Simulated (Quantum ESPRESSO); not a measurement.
# LaSb (Fm-3m) in Quantum ESPRESSO: notebook

Runs on LaSb. Level: r2SCAN. Tasks: single point, equation of state.

Everything below comes from runs of Quantum ESPRESSO 7.5. Logs are shortened: lines on timing, memory, paths and dates and some standing lists are left out, and cuts for length are marked.

**1. The structure**

It takes space group Fm-3m (No. 225, cubic). Conventional cell: a = 6.490 Å, b = 6.490 Å, c = 6.490 Å, α = 90.00°, β = 90.00°, γ = 90.00°. La (site symmetry m-3m) is surrounded by 6 Sb at 3.25 Å. Around Sb (site symmetry m-3m) lie 6 La at 3.25 Å.

**2. Single point, r2SCAN, 32.12 Å³/atom**

pw.in

```
&CONTROL
  calculation = 'scf'
  prefix = 'pwscf'
  outdir = './tmp'
  pseudo_dir = './pseudo'
  tstress = .true.
  disk_io = 'nowf'
/
&SYSTEM
  ibrav = 0
  nat = 2
  ntyp = 2
  ecutwfc = 70
  nbnd = 20
  input_dft = 'r2scan'
  occupations = 'smearing'
  smearing = 'fd'
  degauss = 0.00367493
  nosym = .true.
  nr1 = 48
  nr2 = 48
  nr3 = 48
/
&ELECTRONS
  conv_thr = 1d-08
  electron_maxstep = 120
  mixing_beta = 0.5
/
ATOMIC_SPECIES
La   138.9055 La_ONCV_PBE-1.2.upf
Sb   121.7600 Sb_ONCV_PBE-1.2.upf
CELL_PARAMETERS angstrom
   0.0000000000    3.1787569228    3.1787569228
   3.1787569228    0.0000000000    3.1787569228
   3.1787569228    3.1787569228    0.0000000000
ATOMIC_POSITIONS crystal
La     0.0000000000    0.0000000000    0.0000000000
Sb     0.5000000000    0.5000000000    0.5000000000
K_POINTS automatic
5 5 5 0 0 0
```

Potentials or basis: SG15 PBE 1.2.

Started as:

```sh
OMP_NUM_THREADS=1 mpirun -n 4 pw.x -nk 2 -in pw.in > pw.out
```

pw.out:

```text
This program is part of the open-source Quantum ESPRESSO suite
     for quantum simulation of materials; please cite
         "P. Giannozzi et al., J. Phys.:Condens. Matter 21 395502 (2009);
         "P. Giannozzi et al., J. Phys.:Condens. Matter 29 465901 (2017);
         "P. Giannozzi et al., J. Chem. Phys. 152 154105 (2020);
     in publications or presentations arising from this work. More details at

     IMPORTANT: XC functional enforced from input :
     Exchange-correlation= R2SCAN
                           (   0   0   0   0   0 497 498)
     Any further DFT definition will be discarded
     Please, verify this is what you really want
[... 5 lines left out ...]
     --------------------
     sticks:   dense  smooth     PW     G-vecs:    dense   smooth      PW
     Min         696     696    210                17162    17162    2788
     Max         697     697    211                17165    17165    2789
     Sum        1393    1393    421                34327    34327    5577

     Using Slab Decomposition

     bravais-lattice index     =            0
     lattice parameter (alat)  =       8.4952  a.u.
     unit-cell volume          =     433.5094 (a.u.)^3
     number of atoms/cell      =            2
     number of atomic types    =            2
     number of electrons       =        26.00
     number of Kohn-Sham states=           20
     kinetic-energy cutoff     =      70.0000  Ry
     charge density cutoff     =     280.0000  Ry
     scf convergence threshold =      1.0E-08
     mixing beta               =       0.5000
     number of iterations used =            8  plain     mixing
     Exchange-correlation= R2SCAN
                           (   0   0   0   0   0 497 498)

     celldm(1)=   8.495153  celldm(2)=   0.000000  celldm(3)=   0.000000
     celldm(4)=   0.000000  celldm(5)=   0.000000  celldm(6)=   0.000000

     crystal axes: (cart. coord. in units of alat)
               a(1) = (   0.000000   0.707107   0.707107 )
               a(2) = (   0.707107   0.000000   0.707107 )
               a(3) = (   0.707107   0.707107   0.000000 )

     reciprocal axes: (cart. coord. in units 2 pi/alat)
               b(1) = ( -0.707107  0.707107  0.707107 )
               b(2) = (  0.707107 -0.707107  0.707107 )
               b(3) = (  0.707107  0.707107 -0.707107 )

     PseudoPot. # 1 for La read from file:
     La_ONCV_PBE-1.2.upf
     Pseudo is Norm-conserving, Zval = 11.0
     Generated using ONCVPSP code by D. R. Hamann
     Using radial grid of  602 points,  8 beta functions with:
                l(1) =   0
                l(2) =   0
                l(3) =   1
                l(4) =   1
                l(5) =   2
                l(6) =   2
                l(7) =   3
                l(8) =   3

     PseudoPot. # 2 for Sb read from file:
     Sb_ONCV_PBE-1.2.upf
     Pseudo is Norm-conserving, Zval = 15.0
     Generated using ONCVPSP code by D. R. Hamann
     Using radial grid of  602 points,  6 beta functions with:
                l(1) =   0
                l(2) =   0
                l(3) =   1
                l(4) =   1
                l(5) =   2
                l(6) =   2

     atomic species   valence    mass     pseudopotential
     La               11.00   138.90550     La( 1.00)
     Sb               15.00   121.76000     Sb( 1.00)

     No symmetry found

   Cartesian axes

     site n.     atom                  positions (alat units)
         1        La     tau(   1) = (   0.0000000   0.0000000   0.0000000  )
         2        Sb     tau(   2) = (   0.7071068   0.7071068   0.7071068  )

     number of k points=    63  Fermi-Dirac smearing, width (Ry)=  0.0037
                       cart. coord. in units 2pi/alat
        k(    1) = (   0.0000000   0.0000000   0.0000000), wk =   0.0160000
        k(    2) = (   0.1414214   0.1414214  -0.1414214), wk =   0.0320000
        k(    3) = (   0.2828427   0.2828427  -0.2828427), wk =   0.0320000
        k(    4) = (   0.1414214  -0.1414214   0.1414214), wk =   0.0320000
        k(    5) = (   0.2828427  -0.0000000   0.0000000), wk =   0.0320000
        k(    6) = (   0.4242641   0.1414214  -0.1414214), wk =   0.0320000
[... 55 lines left out ...]
        k(   62) = (  -0.7071068   0.1414214   0.4242641), wk =   0.0320000
        k(   63) = (  -0.5656854   0.2828427   0.2828427), wk =   0.0320000

     Dense  grid:    34327 G-vectors     FFT dimensions: (  48,  48,  48)

     WARNING: libxc functional with ID  497 depends
      on external parameters: check the user_guide of
      QE if you need to modify them or to check their
      default values.

     WARNING: libxc functional with ID  498 depends
      on external parameters: check the user_guide of
      QE if you need to modify them or to check their
      default values.

     Initial potential from superposition of free atoms

     starting charge      25.6395, renormalised to      26.0000
     Starting wfcs are random

     Self-consistent Calculation

     iteration #  1     ecut=    70.00 Ry     beta= 0.50
     Davidson diagonalization with overlap
     ethr =  1.00E-02,  avg # of iterations = 11.8

     total energy              =    -204.37214706 Ry
     estimated scf accuracy    <      14.14513568 Ry

     iteration #  2     ecut=    70.00 Ry     beta= 0.50
     Davidson diagonalization with overlap
     ethr =  1.00E-02,  avg # of iterations =  1.0

     total energy              =    -204.49432084 Ry
     estimated scf accuracy    <       3.99422104 Ry

     iteration #  3     ecut=    70.00 Ry     beta= 0.50
     Davidson diagonalization with overlap
     ethr =  1.00E-02,  avg # of iterations =  1.0
[... 52 lines left out ...]
     total energy              =    -204.51304786 Ry
     estimated scf accuracy    <       0.00000015 Ry

     iteration #  9     ecut=    70.00 Ry     beta= 0.50
     Davidson diagonalization with overlap
     ethr =  5.77E-10,  avg # of iterations =  4.9

     total energy              =    -204.51304792 Ry
     estimated scf accuracy    <       0.00000005 Ry

     iteration # 10     ecut=    70.00 Ry     beta= 0.50
     Davidson diagonalization with overlap
     ethr =  2.00E-10,  avg # of iterations =  2.1

     End of self-consistent calculation

          k = 0.0000 0.0000 0.0000 (  4279 PWs)   bands (ev):

   -22.4698 -15.8250 -15.8250 -15.7616 -15.7616 -15.7616  -5.4053  -5.4053
    -5.4052   1.7342  11.8184  11.8184  11.8184  12.9789  12.9789  12.9789
    13.7323  13.7323  16.0363  16.1362

          k = 0.1414 0.1414-0.1414 (  4291 PWs)   bands (ev):

   -22.4610 -15.8266 -15.8266 -15.7613 -15.7605 -15.7605  -5.5682  -5.4029
    -5.4029   2.2009  10.0094  10.6011  10.6011  13.4624  13.5395  13.5395
    15.4312  15.4313  16.6495  17.3109

          k = 0.2828 0.2828-0.2828 (  4305 PWs)   bands (ev):

   -22.4466 -15.8294 -15.8294 -15.7608 -15.7588 -15.7588  -5.8091  -5.3990
    -5.3990   3.0751   8.2052   9.6356   9.6356  14.4216  14.7959  14.7959
    16.5496  16.7517  16.7527  17.0293
[... 349 lines left out ...]
          k =-0.7071 0.1414 0.4243 (  4293 PWs)   bands (ev):

   -22.4416 -15.8269 -15.8172 -15.7608 -15.7586 -15.7563  -5.6841  -5.5781
    -5.4885   2.7126   9.1368   9.8977  10.0755  13.5228  14.7931  15.6335
    15.9390  16.7235  17.0289  17.0336

          k =-0.5657 0.2828 0.2828 (  4277 PWs)   bands (ev):

   -22.4426 -15.8289 -15.8231 -15.7601 -15.7587 -15.7578  -5.7719  -5.5104
    -5.4217   2.9908   8.4433   9.7087   9.7755  14.2756  14.8930  15.0308
    16.4843  16.7296  16.8623  17.1202

     the Fermi energy is    11.4242 ev

!    total energy              =    -204.51304792 Ry
     estimated scf accuracy    <          3.6E-09 Ry
     smearing contrib. (-TS)   =      -0.00029445 Ry
     internal energy E=F+TS    =    -204.51275347 Ry

     The total energy is F=E-TS. E is the sum of the following terms:
     one-electron contribution =     -57.22092776 Ry
     hartree contribution      =      38.79681554 Ry
     xc contribution           =     -24.11256264 Ry
     ewald contribution        =    -161.97607861 Ry

     convergence has been achieved in  10 iterations

     Computing stress (Cartesian axis) and pressure

          total   stress  (Ry/bohr**3)                   (kbar)     P=       52.22
   0.00035499   0.00000000  -0.00000000           52.22        0.00       -0.00
   0.00000000   0.00035499  -0.00000000            0.00       52.22       -0.00
  -0.00000000  -0.00000000   0.00035499           -0.00       -0.00       52.22

=------------------------------------------------------------------------------=
   JOB DONE.
=------------------------------------------------------------------------------=
```

Run time: 95 s. Hardware: 4 MPI ranks of Arm Neoverse V2, shared host; peak memory 0.36 GiB.

Results:

* Free energy: -2782.5418 eV
* Pressure: 5.2 GPa
* Band gap on the k mesh: none (metal or under the smearing width)

Caveat: the k mesh is coarse; the potentials were made for another functional, which shifts forces and pressure.

**3. Single point, r2SCAN, 32.80 Å³/atom**

Edit pw.in of step 2 so:

```diff
@@ -32,5 +32,5 @@
 CELL_PARAMETERS angstrom
-   0.0000000000    3.1787569228    3.1787569228
-   3.1787569228    0.0000000000    3.1787569228
-   3.1787569228    3.1787569228    0.0000000000
+   0.0000000000    3.2011432725    3.2011432725
+   3.2011432725    0.0000000000    3.2011432725
+   3.2011432725    3.2011432725    0.0000000000
 ATOMIC_POSITIONS crystal
```

Potentials or basis: SG15 PBE 1.2.

Started as:

```sh
OMP_NUM_THREADS=1 mpirun -n 4 pw.x -nk 2 -in pw.in > pw.out
```

Wall time 98 s (4 MPI ranks of Arm Neoverse V2, shared host); peak memory 0.36 GiB.

The run converged. Its results:

```
Free energy            : -2782.5795 eV
Pressure               : 3.6 GPa
Band gap on the k mesh : none (metal or under the smearing width)
```

Caveat: the k mesh is coarse; the potentials were made for another functional, which shifts forces and pressure.

**4. Single point, r2SCAN, 33.49 Å³/atom**

Edit pw.in of step 3 so:

```diff
@@ -32,5 +32,5 @@
 CELL_PARAMETERS angstrom
-   0.0000000000    3.2011432725    3.2011432725
-   3.2011432725    0.0000000000    3.2011432725
-   3.2011432725    3.2011432725    0.0000000000
+   0.0000000000    3.2232208203    3.2232208203
+   3.2232208203    0.0000000000    3.2232208203
+   3.2232208203    3.2232208203    0.0000000000
 ATOMIC_POSITIONS crystal
```

Started as:

```sh
OMP_NUM_THREADS=1 mpirun -n 4 pw.x -nk 2 -in pw.in > pw.out
```

It took 98 s on 4 MPI ranks of Arm Neoverse V2, shared host; peak memory 0.36 GiB.

The run converged. Its results:

```yaml
Free_energy: -2782.6044 eV
Pressure: 2.2 GPa
Band_gap_on_the_k_mesh: none (metal or under the smearing width)
```

Caveat: the k mesh is coarse; the potentials were made for another functional, which shifts forces and pressure.

**5. Single point, r2SCAN, 34.17 Å³/atom**

Edit pw.in of step 4 so:

```diff
@@ -32,5 +32,5 @@
 CELL_PARAMETERS angstrom
-   0.0000000000    3.2232208203    3.2232208203
-   3.2232208203    0.0000000000    3.2232208203
-   3.2232208203    3.2232208203    0.0000000000
+   0.0000000000    3.2450000000    3.2450000000
+   3.2450000000    0.0000000000    3.2450000000
+   3.2450000000    3.2450000000    0.0000000000
 ATOMIC_POSITIONS crystal
```

Started as:

```sh
OMP_NUM_THREADS=1 mpirun -n 4 pw.x -nk 2 -in pw.in > pw.out
```

Run time: 1.7 min. Hardware: 4 MPI ranks of Arm Neoverse V2, shared host; peak memory 0.36 GiB.

It converged, with:

```
Free energy            : -2782.6175 eV
Pressure               : 0.9 GPa
Band gap on the k mesh : none (metal or under the smearing width)
```

Caveat: the k mesh is coarse; the potentials were made for another functional, which shifts forces and pressure.

**6. Single point, r2SCAN, 34.85 Å³/atom**

Edit pw.in of step 5 so:

```diff
@@ -32,5 +32,5 @@
 CELL_PARAMETERS angstrom
-   0.0000000000    3.2450000000    3.2450000000
-   3.2450000000    0.0000000000    3.2450000000
-   3.2450000000    3.2450000000    0.0000000000
+   0.0000000000    3.2664906925    3.2664906925
+   3.2664906925    0.0000000000    3.2664906925
+   3.2664906925    3.2664906925    0.0000000000
 ATOMIC_POSITIONS crystal
```

Potentials or basis: SG15 PBE 1.2.

Started as:

```sh
OMP_NUM_THREADS=1 mpirun -n 4 pw.x -nk 2 -in pw.in > pw.out
```

Run time: 97 s. Hardware: 4 MPI ranks of Arm Neoverse V2, shared host; peak memory 0.36 GiB.

The run converged. Its results:

| Quantity | Value |
| --- | --- |
| Free energy | -2782.6201 eV |
| Pressure | -0.3 GPa |
| Band gap on the k mesh | none (metal or under the smearing width) |

Caveat: the k mesh is coarse; the potentials were made for another functional, which shifts forces and pressure.

**7. Single point, r2SCAN, 35.54 Å³/atom**

Edit pw.in of step 6 so:

```diff
@@ -32,5 +32,5 @@
 CELL_PARAMETERS angstrom
-   0.0000000000    3.2664906925    3.2664906925
-   3.2664906925    0.0000000000    3.2664906925
-   3.2664906925    3.2664906925    0.0000000000
+   0.0000000000    3.2877022654    3.2877022654
+   3.2877022654    0.0000000000    3.2877022654
+   3.2877022654    3.2877022654    0.0000000000
 ATOMIC_POSITIONS crystal
```

Started as:

```sh
OMP_NUM_THREADS=1 mpirun -n 4 pw.x -nk 2 -in pw.in > pw.out
```

Run time: 1.7 min. Hardware: 4 MPI ranks of Arm Neoverse V2, shared host; peak memory 0.36 GiB.

It converged, with:

```
Free energy            : -2782.6130 eV
Pressure               : -1.4 GPa
Band gap on the k mesh : none (metal or under the smearing width)
```

Caveat: the k mesh is coarse; the potentials were made for another functional, which shifts forces and pressure.

**8. Single point, r2SCAN, 36.22 Å³/atom**

Edit pw.in of step 7 so:

```diff
@@ -32,5 +32,5 @@
 CELL_PARAMETERS angstrom
-   0.0000000000    3.2877022654    3.2877022654
-   3.2877022654    0.0000000000    3.2877022654
-   3.2877022654    3.2877022654    0.0000000000
+   0.0000000000    3.3086436088    3.3086436088
+   3.3086436088    0.0000000000    3.3086436088
+   3.3086436088    3.3086436088    0.0000000000
 ATOMIC_POSITIONS crystal
```

Started as:

```sh
OMP_NUM_THREADS=1 mpirun -n 4 pw.x -nk 2 -in pw.in > pw.out
```

It took 1.7 min on 4 MPI ranks of Arm Neoverse V2, shared host; peak memory 0.36 GiB.

Results (log left out):

```yaml
Free_energy: -2782.5973 eV
Pressure: -2.3 GPa
Band_gap_on_the_k_mesh: none (metal or under the smearing width)
```

Caveat: the k mesh is coarse; the potentials were made for another functional, which shifts forces and pressure.

**9. Equation of state, r2SCAN**

Potentials or basis: SG15 PBE 1.2.

This step only gathers the single runs of the series.

What came out:

| Property | Result |
| --- | --- |
| Equilibrium volume | 34.68 Å³/atom |
| Bulk modulus | 58 GPa |
| Pressure derivative of the bulk modulus | 4.0 |

Energy against volume, from the lowest point:
```
volume (Å³/atom)  energy (meV/atom)
          32.120              39.15
          32.803              20.27
          33.487               7.84
          34.170               1.27
          34.853               0.00
          35.537               3.53
          36.220              11.38
```

Caveat: the potentials were made for another functional, which shifts forces and pressure. The run has no spin-orbit coupling, so splittings on La, Sb are missing.
